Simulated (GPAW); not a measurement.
# CuO (Tenorite) (Cc) in GPAW: reference runs

Aim: a first look at CuO (Tenorite) with PBEsol, on the cell as given.

Program: GPAW 26.7.0. These are calculated values, not measurements. Logs are shortened: lines on timing, memory, paths and dates and some standing lists are left out, and cuts for length are marked. The log counts tension as positive stress, the text compression.

## 1. The structure

It takes space group Cc (No. 9, monoclinic). Conventional cell: a = 4.689 Å, b = 3.427 Å, c = 5.132 Å, α = 90.00°, β = 99.65°, γ = 90.00°. Cu (site symmetry 1) is surrounded by 4 O at 1.91 to 2.02 Å. Around O (site symmetry 1) lie 4 Cu at 1.91 to 2.02 Å.

## 2. Single point, PBEsol

File run.py:

```python
from ase import Atoms
from ase.dft.bandgap import bandgap
from ase.io import write
from ase.units import GPa
from gpaw import GPAW, PW, setup_paths

setup_paths.insert(0, '.')

atoms = Atoms(['Cu', 'Cu', 'O', 'O'],
              cell=[[2.34465, -1.7134, 0.0],
                    [2.34465, 1.7134, 0.0],
                    [-0.8605543552, 0.0, 5.0594363927]],
              scaled_positions=[[0.4968, 0.0032, 0.5],
                                [0.0032, 0.4968, 0.0],
                                [0.4056, 0.5714, 0.7537],
                                [0.5714, 0.4056, 0.2537]],
              pbc=True)

calc = GPAW(mode=PW(800),
            xc='PBEsol',
            kpts={'size': (10, 10, 5), 'gamma': True},
            occupations={'name': 'fermi-dirac', 'width': 0.05},
            nbands=33,
            convergence={'density': 1e-05, 'energy': 1e-05},
            maxiter=150,
            txt='gpaw.txt')
atoms.calc = calc
energy = atoms.get_potential_energy()
forces = atoms.get_forces()
stress = atoms.get_stress()
calc.write('gs.gpw')
write('result.traj', atoms)
print(f'Energy: {energy:.6f} eV')
print('Forces (eV/A):')
print(forces.round(4))
print('Stress (GPa):', (stress / GPa).round(3))
print('Fermi level:', round(calc.get_fermi_level(), 4), 'eV')
print(f'Gap: {bandgap(calc)[0]:.4f} eV, direct: {bandgap(calc, direct=True)[0]:.4f} eV')
```

Potentials or basis: PAW data sets generated in the run's folder for this functional, pw.

Command:

```bash
> gpaw-setup -f PBEsol Cu O
> OMP_NUM_THREADS=1 python run.py
```

gpaw.txt:

```text
__  _  _
 | _ |_)|_||  |
 |__||  | ||/\| - 26.7.0

Input parameters:
  mode=PW(ecut=800.0),
  convergence={'density': 1e-05, 'energy': 1e-05},
  kpts=MonkhorstPack(size=(10, 10, 5), gamma=True),
  maxiter=150,
  nbands=33,
  occupations=Occupations(name='fermi-dirac', width=0.05),
  xc=XC(name='PBEsol')

Diagonalizing LCAO Hamiltonian
Converting LCAO to pw mode

          O

       Cu
          O
         Cu

Atoms  # Å, Bohr magnetons
|   | symbol |        x |         y |        z |    initial magnetic moments |
|---|--------|----------|-----------|----------|-----------------------------|
| 0 |     Cu | 0.742048 | -0.845734 | 2.529718 | ( 0.0000,  0.0000,  0.0000) |
| 1 |     Cu | 1.172325 |  0.845734 | 0.000000 | ( 0.0000,  0.0000,  0.0000) |
| 2 |      O | 1.642123 |  0.284082 | 3.813297 | ( 0.0000,  0.0000,  0.0000) |
| 3 |      O | 2.072400 | -0.284082 | 1.283579 | ( 0.0000,  0.0000,  0.0000) |

Unit cell  # Å
| periodic |         x |         y |        z |  lengths |    angles |
|----------|-----------|-----------|----------|----------|-----------|
|      yes |  2.344650 | -1.713400 | 0.000000 | 2.903984 | 97.780819 |
|      yes |  2.344650 |  1.713400 | 0.000000 | 2.903984 | 97.780819 |
|      yes | -0.860554 |  0.000000 | 5.059436 | 5.132100 | 72.316432 |

Number of symmetries: 1
Symmetry operations  # r_c * U_cc + t_c -> r_c
|   | kind |            matrix            |
|---|------|------------------------------|
| 0 |  E   |  1, 0, 0,  0, 1, 0,  0, 0, 1 |

BZ-sampling:
  Number of BZ points: 500
  Number of IBZ points: 252

  Monkhorst-Pack size: [10, 10, 5]
  Monkhorst-Pack shift: [0.05, 0.05, 0.0]

K-points  # in reciprocal-cell coordinates
|     |                                coordinates |     weight |
|-----|--------------------------------------------|------------|
|   0 | (  0.00000000,   0.00000000,   0.00000000) | 0.00200000 |
|   1 | (  0.00000000,   0.00000000,   0.20000000) | 0.00400000 |
|   2 | (  0.00000000,   0.00000000,   0.40000000) | 0.00400000 |
|   3 | (  0.00000000,   0.10000000,  -0.40000000) | 0.00400000 |
|   4 | (  0.00000000,   0.10000000,  -0.20000000) | 0.00400000 |
|   5 | (  0.00000000,   0.10000000,   0.00000000) | 0.00400000 |
|   6 | (  0.00000000,   0.10000000,   0.20000000) | 0.00400000 |
|   7 | (  0.00000000,   0.10000000,   0.40000000) | 0.00400000 |
|   8 | (  0.00000000,   0.20000000,  -0.40000000) | 0.00400000 |
|   9 | (  0.00000000,   0.20000000,  -0.20000000) | 0.00400000 |
| ... |                                            |            |
| 251 | (  0.50000000,   0.50000000,   0.40000000) | 0.00400000 |

Plane wave coefficients: 2104
Cutoff: 800.0 eV

Spin-components: 1 (collinear spins)
Bands:           33
Projectors:      22
Spin-degeneracy: 2
Datatype:        complex128

Parallelization:
  kpt:    1
  domain: 1
  band:   1

Density:
  Valence electrons: 34.0
  Components: 1
  Grid points: [20 20 35]
  Charge: 0.0  # |e|

Potential:
  Grid points: [20 20 35]

species:
  Cu:
    name:    Copper
    Z:       29.0
    valence: 11
    core:    18
    charge:  0.0  # [|e|]
    compensation charges:
      type: gauss
      rc: 0.33  # [Å]
      lmax: 2
    cutoffs:
      filter: 2.06  # [Å]
      core: 2.43  # [Å]
    projectors
    | kind |    occ | energy [eV] | rcut [Å] |
    |------|--------|-------------|----------|
    |   4s |  1.000 |      -4.607 |    1.164 |
    |   4p |  0.000 |      -0.637 |    1.164 |
    |   3d | 10.000 |      -5.060 |    1.058 |
    |    s |        |      22.604 |    1.164 |
    |    p |        |      26.574 |    1.164 |
    |    d |        |      22.151 |    1.058 |

    Using partial waves for Cu as LCAO basis

  O:
    name:    Oxygen
    Z:       8.0
    valence: 6
    core:    2
    charge:  0.0  # [|e|]
    compensation charges:
      type: gauss
      rc: 0.21  # [Å]
      lmax: 2
    cutoffs:
      filter: 1.17  # [Å]
      core: 0.83  # [Å]
    projectors
    | kind |    occ | energy [eV] | rcut [Å] |
    |------|--------|-------------|----------|
    |   2s |  2.000 |     -23.808 |    0.688 |
    |   2p |  4.000 |      -8.972 |    0.598 |
    |    s |        |       3.404 |    0.688 |
    |    p |        |      18.239 |    0.598 |
    |    d |        |       0.000 |    0.619 |

    Using partial waves for O as LCAO basis

Reference energy: -94036.894853  # eV

eigensolver:
  PPCG
  Converge bands: occupied
  niter=2

density mixing:
  MSR1-Mixer
  Pratt-step length: 0.05
  Maximum mixing coefficient: 0.75
  Old densities: 10
  SVD Regularization: 0.005
  Good broyden scale: 1.0
  Trust region scale: 1.0
  Backstep threshold: 4.0
  History deletion threshold: 6.0
  Fourier metric: weight=20.0, sigma=0.015

occupation numbers:
  Fermi-Dirac:
    width: 0.0500  # eV

poisson solver:
  ecut: 6400.0  # eV

xc functional:
  name: PBEsol with 2 nearest neighbor stencil

convergence criteria:
- Maximum integral of absolute [dens]ity change: 1e-05 electrons / valence electron
- Maximum [total energy] change in last 3 cyles: 1e-05 eV / valence electron
- Maximum integral of absolute [eigenst]ate change: 4e-08 eV^2 / valence electron
maximum number of iterations: 150

SCF iterations
|iter     | |      energy | eigst |  dens |
|---------|-|-------------|-------|-------|
|iter:   1| |  -27.428526 | +0.20 |       |
|iter:   2| |  -24.950199 | -1.85 | -0.90 |
|iter:   3| |  -21.581948 | -1.25 | -1.00 |
|iter:   4| |  -21.531813 | -3.47 | -1.60 |
|iter:   5| |  -21.719651 | -2.77 | -1.75 |
|iter:   6| |  -21.492972 | -2.95 | -1.54 |
|iter:   7| |  -21.490467 | -3.97 | -2.46 |
|iter:   8| |  -21.490319 | -5.72 | -2.88 |
|iter:   9| |  -21.490325c| -5.75 | -3.19 |
|iter:  10| |  -21.490326c| -6.30 | -3.72 |
|iter:  11| |  -21.490321c| -6.77 | -3.92 |
|iter:  12| |  -21.490320c| -7.49c| -4.51 |
|iter:  13| |  -21.490319c| -8.01c| -4.98 |
|iter:  14| |  -21.490319c| -8.87c| -5.51c|

Converged in 14 steps
Energy contributions relative to reference atoms: (reference = -94036.894853)

Energy contributions:
  Kinetic:          -5.111246
  Coulomb:          -1.219064
  Zero:              0.639307
  External:          0.000000
  Xc:              -15.789778
  Entropy:          -0.019079
  Spinorbit:         0.000000
  ----------------------------
  Free energy:     -21.499859
  Extrapolated:    -21.490319

dipole moment: (-8.256812, 0.000000, -11.002039)  # |e|*Ang

Fermi level: 6.319
Eigenvalues  # (at kpt = [0.000, 0.000, 0.000])
| band index |      eig [eV] | occ [0-2] |
|------------|---------------|-----------|
|          0 |       -13.504 |     2.000 |
|        ... |               |           |
|          8 |         3.277 |     2.000 |
|          9 |         3.573 |     2.000 |
|         10 |         3.662 |     2.000 |
|         11 |         3.811 |     2.000 |
|         12 |         4.014 |     2.000 |
|         13 |         4.118 |     2.000 |
[... 8 lines left out ...]
|         22 |        21.821 |     0.000 |
|         23 |        22.584 |     0.000 |
|        ... |               |           |
|         32 |        29.825 |     0.000 |

No gap
No difference between direct/indirect transitions

Forces  # eV/Ang
|        x |        y |        z |
|----------|----------|----------|
| -0.66121 | -0.36446 |  0.25622 |  # Cu   0
| -0.66121 |  0.36446 |  0.25624 |  # Cu   1
|  0.66119 | -0.31216 | -0.25625 |  # O    2
|  0.66118 |  0.31214 | -0.25616 |  # O    3

Stress tensor  # eV/Ang^3
|        x |         y |        z |
|----------|-----------|----------|
| 0.001735 |  0.000000 | 0.010176 |
| 0.000000 | -0.006365 | 0.000000 |
| 0.010176 |  0.000000 | 0.006948 |

# Writing to gs.gpw (mode='')
```

It took 6.5 min on 1 thread of Arm Neoverse V1, shared host; peak memory 0.55 GiB.

What came out:

```yaml
Free_energy: -21.4999 eV
Pressure: -0.1 GPa
Largest_force: 0.797 eV/Å
Band_gap_on_the_k_mesh: none (metal or under the smearing width)
```

Forces on the atoms (eV/Å):
```
Cu  -0.661 -0.364  0.256
Cu  -0.661  0.364  0.256
O    0.661 -0.312 -0.256
O    0.661  0.312 -0.256
```

Levels at points of the mesh, in eV from the Fermi level:
```
           k point  band 13  band 14  band 15  band 16  band 17  band 18  band 19  band 20  band 21  band 22
(0.00, 0.00, 0.00)    -2.31    -2.20    -2.12    -1.63     0.22     0.93     1.66     5.92     8.10    13.23
(0.00, 0.50, 0.00)    -2.03    -1.58    -1.47    -1.38    -0.03     0.29     4.79     6.21     6.90    11.00
(0.50, 0.00, 0.00)    -2.03    -1.58    -1.47    -1.38    -0.03     0.29     4.79     6.21     6.90    11.00
(0.50, 0.50, 0.00)    -2.12    -2.11    -1.68    -1.20    -0.64     1.08     3.26     6.95     8.48     9.92
```

Caveat: with this Cu data set, volumes or pressures lay over 1.5 % or 2 GPa off other programs in two to four cells of ten; the run has no spin polarisation; semilocal functionals often make such compounds metallic where correlation or magnetic order opens a gap, which also shifts bond lengths. With open d or f shells a metallic result of PBEsol can be an artefact of self-interaction; +U or a hybrid may open a gap.
